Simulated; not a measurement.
# NbMoW (Fmm2): a series of runs

One crystal, NbMoW, is run at these levels: PBEsol; tasks: single point.

Program: an electronic-structure code. These are calculated values, not measurements. Logs are shortened: lines on timing, memory, paths and dates and some standing lists are left out, and cuts for length are marked.

## 1. The structure

Symmetry: Fmm2, No. 42, orthorhombic system. The conventional cell has a = 3.209 Å, b = 4.546 Å, c = 13.616 Å, α = 90.00°, β = 90.00°, γ = 90.00°. W (site symmetry mm2) has 2 Mo at 2.70 Å and 4 W at 2.78 Å and 2 Nb at 2.82 Å as nearest neighbours. Mo (site symmetry mm2) is surrounded by 2 W at 2.70 Å and 4 Mo at 2.78 Å and 2 Nb at 2.81 Å. Nb (site symmetry mm2) has 4 Nb at 2.78 Å and 2 Mo at 2.81 Å and 2 W at 2.82 Å as nearest neighbours.

The cell comes from a database or a generator and needn't be the stable form of this composition.

## 2. Single point, PBEsol, 15.56 Å³/atom (volume scaled by 0.94)

Input file input.yaml:

```yaml
crystal:
  lattice:
    - [0.0, 2.2267579572, 6.6691897178]
    - [1.571533547, 0.0, 6.6691897178]
    - [1.571533547, 2.2267579572, 0.0]
  atoms:
    - { symbol: W, position: [0.66307042, 0.66307042, 0.33692958] }
    - { symbol: Mo, position: [0.00325105, 0.00325105, 0.99674895] }
    - { symbol: Nb, position: [0.33367754, 0.33367754, 0.66632246] }
kpoints:
  mp_grid: { grid: [10, 10, 10] }
scf:
  occupations: { method: fermi_dirac, width: 0.05 }
hamiltonian:
  xc: pbesol
  pseudopotentials: { kind: all_electron, lapw: { basis_error: 0.001 } }
output:
  forces: true
  stress: true
  eigenvalues: true
```

Potentials or basis: all-electron LAPW, scalar-relativistic.

The run is started by

```
dft run input.yaml --threads 2 --pin off --max-ram 8192MiB --backend cpu --events-out ev --progress --plain --runs-dir out
```

Output:

```text
Warning: RAYON_NUM_THREADS=2 ignored (pool sized by the plan → 2); use --threads N
LAPW: plane waves up to 8.730 Å⁻¹, error target 1.0e-3 eV per atom; small_component_spin mean_spin; Nb in spheres of 1.363 Å, 29 of its electrons in bands, Dirac shells []; Mo in spheres of 1.286 Å, 30 of its electrons in bands, Dirac shells []; W in spheres of 1.363 Å, 44 of its electrons in bands, Dirac shells [] (how accurate: hamiltonian.pseudopotentials.lapw.basis_error, Limitations)
Engine: dft, x86_64-unknown-linux-gnu
Pseudopotentials: kind: all_electron
Pseudopotential: W, LAPW, valence charge 44, lapw/all_electron/scalar/gaussian/W, Koelling and Harmon's equation, gaussian nucleus
Pseudopotential: Mo, LAPW, valence charge 30, lapw/all_electron/scalar/gaussian/Mo, Koelling and Harmon's equation, gaussian nucleus
Pseudopotential: Nb, LAPW, valence charge 29, lapw/all_electron/scalar/gaussian/Nb, Koelling and Harmon's equation, gaussian nucleus
Functional definition: PBEsol
  exchange = pbesol_x
  correlation = pbesol_c
Crystal: 3 atoms, lattice volume = 46.677 Å³
Basis set: ecut = 290.35598883008896 eV, 537 PW (Γ), FFT grids on a1−a2, a2, a3, exchange–correlation at level 2
Bands: 62, of which v1, the nominal top of the filled ones, is band 52 counted from 1 (51 counted from 0)
Symmetry: 4 space group operations
Space group: Fmm2 (ITA 42), of the structure as read, at distance tolerance 3.6e-5 Å
k-points: 171 of 1000 (time reversal used)
Non-local potential: W, projectors of the file, none
Non-local potential: Mo, projectors of the file, none
Non-local potential: Nb, projectors of the file, none
Initial density: superposition of atomic densities (chi_scale 0.1, normalization cell, long waves kept (reshape's long-wave potential 0.28 eV rms))
Initial wavefunctions: plane waves of lowest kinetic energy (no species holds an atomic orbital)
[... 15 lines left out ...]
SCF iter  11: F=—  HF=-653082.374654 eV  |F-HF|=—  |Δ(HF+E_count)|=   4.25e-7  Δρ=2.23e-5  dr2=8.54e-7  ethr=5.33e-9  ⟨swp⟩=2.0  Hψ=31591  notcnv=0
SCF iter  12: F=-653082.374654 eV  HF=-653082.374654 eV  |F-HF|=1.47e-8  |Δ(HF+E_count)|=   6.38e-8  Δρ=3.79e-6  dr2=1.60e-8  ethr=8.30e-10  ⟨swp⟩=2.0  Hψ=31591  notcnv=0
SCF 1 converged in 12 iterations: F = -653082.374654 eV  dr2 = 1.60e-8
SCF converged after 12 iterations
Free energy (F): -653082.374654 eV
Harris-Foulkes:  -653082.374654 eV  (|F-HF|=1.47e-8)
Internal energy: -653082.363544 eV  (E = F + TS)
E sigma→0 (E₀):  -653082.369099 eV
Entropy (-TS):   -0.011110 eV (-3.703 meV/atom)
Fermi energy:    25.269531 eV
--- Per-component energies (eV) ---
  E_band       = -12042.617747
  E_kinetic    = 713285.979887
  E_xc         = -15201.122228
  E_electrostatic = -1351167.221204  (all electrons and nuclei)
  E_smearing   = -0.011110  (= −TS)
  E_closure    = 0.000000  (closes the sum)
  E_atoms      = -653047.269254  (free atoms, spherical and without spin; not in F)
  Σ components = -653082.374654   (vs F -653082.374654, Δ=0.00e0)
  Basis errors (estimates in eV, not in F): energy 1.8e-4 per atom: plane waves 1.5e-4 (7.9e-5 summed), levels above the bands 9.8e-86, relativity 2.8e-8, radial functions 3.5e-5, core shells 9.3e-7; eigenvalues (radial functions only) 1.4e-6; not estimated: angular momenta, meshes, grids; target (lapw.basis_error) 1.0e-3; muffin-tin radii Nb 1.363 Å, Mo 1.286 Å, W 1.363 Å
--- Forces (eV/Å), atoms counted from 1 ---
  atom   1  W      0.00000000     0.00000000     0.36094785
  atom   2  Mo     0.00000000     0.00000000    -0.39858203
  atom   3  Nb     0.00000000     0.00000000     0.03764087
  max |Σ_I F_I| component: 6.68e-6 eV/Å
--- Stress (GPa, compression-positive) ---
        9.168255       0.000000       0.000000
        0.000000       9.205939       0.000000
        0.000000       0.000000       9.422347
  P = ⅓ Tr σ = 9.2655 GPa (92.655 kbar)
--- Band table (eV; the first three rows and the last of 171) ---
  k-point 0: bands = ["-391.8245", "-391.8209", "-391.8205", "-349.8313", "-349.8239", "-349.8125", "-316.6915", "-316.6817", "-316.6798", "-207.1326", "-207.1263", "-207.0953", "-207.0947", "-207.0937", "-192.0050", "-192.0010", "-191.9814", "-191.9711", "-191.9648", "-166.5557", "-166.5515", "-166.5378", "-166.5329", "-166.5279", "-48.2836", "-35.3821", "-28.8994", "-12.6884", "-12.1808", "-11.9362", "-9.5179", "-9.0342", "-8.8182", "-5.0619", "-4.3328", "-4.0379", "-2.4960", "-2.4866", "-2.4809", "-2.4786", "-2.4752", "-2.4683", "-2.4203", "17.3224", "20.0053", "20.9159", "22.4054", "23.1900", "24.5139", "24.6167", "24.7499", "24.8145", "25.2382", "27.2422", "27.3954", "27.8135", "28.2658", "28.6076", "28.9548", "29.2236", "29.5559", "38.8484"]
  k-point 1: bands = ["-391.8245", "-391.8209", "-391.8205", "-349.8313", "-349.8239", "-349.8125", "-316.6915", "-316.6817", "-316.6798", "-207.1326", "-207.1263", "-207.0953", "-207.0947", "-207.0937", "-192.0050", "-192.0010", "-191.9814", "-191.9711", "-191.9648", "-166.5557", "-166.5515", "-166.5378", "-166.5329", "-166.5279", "-48.2766", "-35.3691", "-28.8790", "-12.6750", "-12.2427", "-11.9836", "-9.5026", "-9.0951", "-8.8655", "-5.0464", "-4.4280", "-4.1058", "-2.4939", "-2.4864", "-2.4822", "-2.4775", "-2.4743", "-2.4696", "-2.4231", "17.6922", "20.3344", "21.2369", "22.4513", "23.2356", "24.1015", "24.4485", "24.5878", "24.7656", "25.0838", "27.0464", "27.2359", "27.7109", "28.2033", "28.7170", "29.2871", "29.4268", "30.3045", "38.9227"]
  k-point 2: bands = ["-391.8245", "-391.8209", "-391.8205", "-349.8313", "-349.8239", "-349.8125", "-316.6915", "-316.6817", "-316.6798", "-207.1326", "-207.1263", "-207.0953", "-207.0947", "-207.0937", "-192.0050", "-192.0010", "-191.9814", "-191.9711", "-191.9648", "-166.5557", "-166.5515", "-166.5378", "-166.5329", "-166.5279", "-48.2582", "-35.3348", "-28.8251", "-12.6401", "-12.4620", "-12.0423", "-9.4676", "-9.3183", "-8.9176", "-5.0049", "-4.7689", "-4.1773", "-2.4914", "-2.4868", "-2.4831", "-2.4754", "-2.4729", "-2.4701", "-2.4292", "18.6595", "21.0144", "21.7555", "22.4886", "23.1822", "23.5552", "23.8658", "24.2473", "24.3761", "26.0696", "26.7813", "27.0878", "27.6038", "28.2601", "28.8989", "29.3411", "30.2703", "31.9926", "38.4108"]
  k-point 170: bands = ["-391.8245", "-391.8209", "-391.8205", "-349.8313", "-349.8239", "-349.8125", "-316.6915", "-316.6817", "-316.6798", "-207.1326", "-207.1263", "-207.0953", "-207.0947", "-207.0937", "-192.0050", "-192.0010", "-191.9814", "-191.9711", "-191.9648", "-166.5557", "-166.5515", "-166.5378", "-166.5329", "-166.5279", "-48.2836", "-35.3822", "-28.8993", "-12.6960", "-12.1810", "-11.9362", "-9.4986", "-9.0337", "-8.8182", "-5.0789", "-4.3333", "-4.0379", "-2.4960", "-2.4867", "-2.4810", "-2.4786", "-2.4752", "-2.4683", "-2.4204", "17.8615", "19.6184", "20.3520", "22.2121", "23.7592", "24.2802", "24.3944", "24.5360", "25.2419", "26.5308", "26.7631", "27.3308", "27.3662", "27.4456", "28.2274", "28.4855", "29.3541", "31.8074", "37.2422"]
```

Run time: 84 s. Hardware: 2 threads of Intel Xeon 6975P-C (Granite Rapids), shared host; peak memory 1.3 GiB.

What came out:

* Free energy: -653082.3747 eV
* Pressure: 9.3 GPa
* Largest force: 0.399 eV/Å
* Band gap on the k mesh: none (metal or under the smearing width)

## 3. Single point, PBEsol, 15.89 Å³/atom (volume scaled by 0.96)

Edit input.yaml of step 2 so:

```diff
@@ -2,5 +2,5 @@
   lattice:
-    - [0.0, 2.2267579572, 6.6691897178]
-    - [1.571533547, 0.0, 6.6691897178]
-    - [1.571533547, 2.2267579572, 0.0]
+    - [0.0, 2.242439868, 6.71615739]
+    - [1.5826010493, 0.0, 6.71615739]
+    - [1.5826010493, 2.242439868, 0.0]
   atoms:
```

Potentials or basis: all-electron LAPW, scalar-relativistic.

The run is started by

```
dft run input.yaml --threads 2 --pin off --max-ram 8192MiB --backend cpu --events-out ev --progress --plain --runs-dir out
```

Run time: 82 s. Hardware: 2 threads of Intel Xeon 6975P-C (Granite Rapids), shared host; peak memory 1.3 GiB.

The run converged. Its results:

```yaml
Free_energy: -653082.4131 eV
Pressure: 3.2 GPa
Largest_force: 0.311 eV/Å
Band_gap_on_the_k_mesh: none (metal or under the smearing width)
```

## 4. Single point, PBEsol, 16.22 Å³/atom (volume scaled by 0.98)

Edit input.yaml of step 3 so:

```diff
@@ -2,5 +2,5 @@
   lattice:
-    - [0.0, 2.242439868, 6.71615739]
-    - [1.5826010493, 0.0, 6.71615739]
-    - [1.5826010493, 2.242439868, 0.0]
+    - [0.0, 2.2579054592, 6.7624771805]
+    - [1.5935158842, 0.0, 6.7624771805]
+    - [1.5935158842, 2.2579054592, 0.0]
   atoms:
```

The run is started by

```
dft run input.yaml --threads 2 --pin off --max-ram 8192MiB --backend cpu --events-out ev --progress --plain --runs-dir out
```

Wall time 79 s (2 threads of Intel Xeon 6975P-C (Granite Rapids), shared host); peak memory 1.3 GiB.

It converged, with:

| Quantity | Value |
| --- | --- |
| Free energy | -653082.4161 eV |
| Pressure | -2.2 GPa |
| Largest force | 0.232 eV/Å |
| Band gap on the k mesh | none (metal or under the smearing width) |

## 5. Single point, PBEsol, 16.55 Å³/atom

Edit input.yaml of step 4 so:

```diff
@@ -2,5 +2,5 @@
   lattice:
-    - [0.0, 2.2579054592, 6.7624771805]
-    - [1.5935158842, 0.0, 6.7624771805]
-    - [1.5935158842, 2.2579054592, 0.0]
+    - [0.0, 2.27316204, 6.80817098]
+    - [1.60428321, 0.0, 6.80817098]
+    - [1.60428321, 2.27316204, 0.0]
   atoms:
```

The run is started by

```
dft run input.yaml --threads 2 --pin off --max-ram 8192MiB --backend cpu --events-out ev --progress --plain --runs-dir out
```

Wall time 78 s (2 threads of Intel Xeon 6975P-C (Granite Rapids), shared host); peak memory 1.2 GiB.

The run converged. Its results:

```yaml
Free_energy: -653082.3872 eV
Pressure: -7.1 GPa
Largest_force: 0.174 eV/Å
Band_gap_on_the_k_mesh: none (metal or under the smearing width)
```

## 6. Single point, PBEsol, 16.88 Å³/atom (volume scaled by 1.02)

Edit input.yaml of step 5 so:

```diff
@@ -2,5 +2,5 @@
   lattice:
-    - [0.0, 2.27316204, 6.80817098]
-    - [1.60428321, 0.0, 6.80817098]
-    - [1.60428321, 2.27316204, 0.0]
+    - [0.0, 2.288216532, 6.853259519]
+    - [1.6149079118, 0.0, 6.853259519]
+    - [1.6149079118, 2.288216532, 0.0]
   atoms:
```

Potentials or basis: all-electron LAPW, scalar-relativistic.

The run is started by

```
dft run input.yaml --threads 2 --pin off --max-ram 8192MiB --backend cpu --events-out ev --progress --plain --runs-dir out
```

Wall time 78 s (2 threads of Intel Xeon 6975P-C (Granite Rapids), shared host); peak memory 1.2 GiB.

Results (log left out):

```
Free energy            : -653082.3295 eV
Pressure               : -11.5 GPa
Largest force          : 0.119 eV/Å
Band gap on the k mesh : none (metal or under the smearing width)
```

## 7. Single point, PBEsol, 17.21 Å³/atom (volume scaled by 1.04)

Edit input.yaml of step 6 so:

```diff
@@ -2,5 +2,5 @@
   lattice:
-    - [0.0, 2.288216532, 6.853259519]
-    - [1.6149079118, 0.0, 6.853259519]
-    - [1.6149079118, 2.288216532, 0.0]
+    - [0.0, 2.3030754972, 6.8977624512]
+    - [1.6253946206, 0.0, 6.8977624512]
+    - [1.6253946206, 2.3030754972, 0.0]
   atoms:
```

The run is started by

```
dft run input.yaml --threads 2 --pin off --max-ram 8192MiB --backend cpu --events-out ev --progress --plain --runs-dir out
```

It took 78 s on 2 threads of Intel Xeon 6975P-C (Granite Rapids), shared host; peak memory 1.2 GiB.

It converged, with:

```
Free energy            : -653082.2459 eV
Pressure               : -15.4 GPa
Largest force          : 0.069 eV/Å
Band gap on the k mesh : none (metal or under the smearing width)
```

## 8. Single point, PBEsol, 17.55 Å³/atom (volume scaled by 1.06)

Edit input.yaml of step 7 so:

```diff
@@ -2,5 +2,5 @@
   lattice:
-    - [0.0, 2.3030754972, 6.8977624512]
-    - [1.6253946206, 0.0, 6.8977624512]
-    - [1.6253946206, 2.3030754972, 0.0]
+    - [0.0, 2.3177451634, 6.9416984285]
+    - [1.6357477317, 0.0, 6.9416984285]
+    - [1.6357477317, 2.3177451634, 0.0]
   atoms:
```

The run is started by

```
dft run input.yaml --threads 2 --pin off --max-ram 8192MiB --backend cpu --events-out ev --progress --plain --runs-dir out
```

It took 77 s on 2 threads of Intel Xeon 6975P-C (Granite Rapids), shared host; peak memory 1.2 GiB.

It converged, with:

```
Free energy            : -653082.1390 eV
Pressure               : -19.0 GPa
Largest force          : 0.063 eV/Å
Band gap on the k mesh : none (metal or under the smearing width)
```

## 9. For comparison

An earlier run on the cell as given: functional PBEsol; potentials or basis all-electron LAPW, scalar-relativistic; cutoff 275 eV (chosen from the basis error); basis error allowed 0.001 eV/atom; k mesh 10 × 10 × 10; occupations fermi-dirac, width 0.05 eV; no spin polarisation.

- Pressure: -7.1 GPa
- Largest force: 0.174 eV/Å
- Band gap on the k mesh: none (metal or under the smearing width)
